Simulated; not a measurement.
The system is LaP2Ru2.

```
La Ru P
1.0
    -2.01271    2.01271    5.47562
     2.01271   -2.01271    5.47562
     2.01271    2.01271   -5.47562
La Ru P
1 2 2
Direct
  0.00000 0.00000 0.00000
  0.25000 0.75000 0.50000
  0.75000 0.25000 0.50000
  0.35491 0.35491 0.00000
  0.64509 0.64509 0.00000
```

The cell is a database's computed one.

Base run:

| Item | Value |
| --- | --- |
| Program | unnamed code |
| Functional | RPBE |
| Potentials or basis | built-in PAW |
| Cutoff | 420 eV (not typed: the program's choice for these potentials) |
| k mesh | 9 × 9 × 9 |
| Occupations | gaussian, width 0.05 eV |
| Spin | no spin polarisation |

Its results: band gap on the k mesh none (metal or under the smearing width); pressure 4.7 GPa; largest force 0.499 eV/Å.

**Question.** The run is repeated on the same cell with these changes: functional from RPBE to PBE; occupations from gaussian, width 0.05 eV to gaussian, width 0.1 eV. What comes out?

**Answer.** Band gap on the k mesh none (metal or under the smearing width); pressure 2.1 GPa; largest force 0.384 eV/Å.

Caveats: the PAW data sets come from PBE, with cores solved anew for the run's functional, which leaves a small shift of forces and pressure (some runs).

Wall times with 5 atoms in the input: PBE single point, 5.3 s; RPBE single point, 7.5 s. They ran on 2 threads of Arm Neoverse V2. Launch command: `dft run input.yaml --threads 2 --pin off --max-ram 5632MiB --backend cpu --events-out ev --progress --plain --runs-dir out`. Each time covers all that its run computed. The hosts were shared, so the times are rough. The program was a development build.
